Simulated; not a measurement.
Crystal: SrTl.

```xyz
2
Lattice="4.0320 0.0000 0.0000 0.0000 4.0320 0.0000 0.0000 0.0000 4.0320" Properties=species:S:1:pos:R:3 pbc="T T T"
Tl    2.0160    2.0160    2.0160
Sr    0.0000    0.0000    0.0000
```

Base run:

* Program: an electronic-structure code
* Functional: PBEsol
* Potentials or basis: built-in PAW
* Cutoff: 420 eV (not typed: the program's choice for these potentials)
* k mesh: 7 × 7 × 7
* Occupations: fermi-dirac, width 0.05 eV
* Spin: no spin polarisation

Its results: band gap on the k mesh none (metal or under the smearing width); pressure -0.5 GPa.

Problem. After a change of settings the same cell gave: band gap on the k mesh none (metal or under the smearing width); pressure 3.1 GPa. Which change was it?
A. functional from PBEsol to LDA
B. functional from PBEsol to BLYP
C. functional from PBEsol to r2SCAN; cutoff from 420 eV (not typed: the program's choice for these potentials) to 500 eV (not typed: the program's choice for these potentials)
D. functional from PBEsol to PBE

Solution. B.

BLYP binds less tightly than PBEsol, so the same cell stands under more pressure.

Caveats: spin-orbit coupling is left out, which moves the levels of the heavy elements; the PAW data sets come from PBE, with cores solved anew for the run's functional, which leaves a small shift of forces and pressure.

Run times: 7 timed runs behind this (inputs of 2 atoms) took 2.9 to 5.9 s of wall time each (median 3.5 s), on 2 threads of Intel Xeon at 2.7 GHz. Of these: BLYP band structure, 2.9 s; PBEsol band structure, 3.2 s; PBE band structure, 3.3 s; LDA band structure, 3.5 s; r2SCAN band structure, 5.9 s. Each time covers all that its run computed. The hosts were shared with other jobs. The program was a development build.
